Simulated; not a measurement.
The system is YbNi2B2C.

```xyz
6
Lattice="-1.7927 1.7927 5.0092 1.7927 -1.7927 5.0092 1.7927 1.7927 -5.0092" Properties=species:S:1:pos:R:3 pbc="T T T"
Yb    0.0000    0.0000    0.0000
Ni    1.7927    0.0000    2.5046
Ni    0.0000    1.7927    2.5046
C     0.0000    0.0000    5.0092
B     0.0000    0.0000    6.4721
B     0.0000    0.0000    3.5463
```

The cell is a database's computed one.

```yaml
Program: an electronic-structure code
Task: relaxation of cell and atoms
Functional: PBEsol
Potentials_or_basis: built-in PAW
Cutoff: "420 eV (not typed: the program's choice for these potentials)"
k_mesh: 10 × 10 × 10
Occupations: fermi-dirac, width 0.05 eV
Spin: collinear spin, ferromagnetic start
Starting_moments: "[1.0, 1.0, 1.0, 0.0, 0.0, 0.0] μB"
```

At the start: volume 10.73 Å³/atom.

Question: Where does the relaxation end?

Answer: It ends after 9 steps and the volume is 10.37 Å³/atom (-3.4 %); space group I4/mmm (No. 139, to 0.05 Å); moment 0.00 μB per cell.

Step by step:
```csv
step,energy change (eV),largest force (eV/Å),volume (Å³)
1,0.0000,0.6075,64.39
2,-0.0815,0.2969,63.06
3,-0.1131,0.1042,61.91
4,-0.1140,0.0498,62.20
5,-0.1141,0.0410,62.19
6,-0.1142,0.0014,62.22
7,-0.1126,0.0007,62.22
8,-0.1126,0.0004,62.21
9,-0.1126,0.0004,62.21
```

Final structure:
```
Yb Ni C B
1.0
    -1.73462    1.73462    5.16903
     1.73462   -1.73462    5.16903
     1.73462    1.73462   -5.16903
Yb Ni C B
1 2 1 2
Direct
  0.00000 0.00000 0.00000
  0.25000 0.75000 0.50000
  0.75000 0.25000 0.50000
  0.50000 0.50000 0.00000
  0.64345 0.64345 0.00000
  0.35655 0.35655 0.00000
```

Caveat: the plane-wave basis is chosen anew once the cell has moved, so the energies of steps on either side of that aren't comparable; without U or exact exchange the f levels are misplaced, which can close gaps and shift moments and volumes; the PAW data sets come from PBE, with cores solved anew for the run's functional, which leaves a small shift of forces and pressure; the starting moments weren't kept.

Run time: a run of the PBEsol cell relaxation behind this (6 atoms in its input) took 5.8 min of wall time on one thread of Intel Xeon at 2.3 GHz, with a peak memory of 0.8 GiB. Launch command: `dft run input.yaml --threads 1 --pin off --max-ram 3584MiB --backend cpu --events-out ev --progress --plain --runs-dir out`. The host was shared, so the time is rough. The program was a development build.
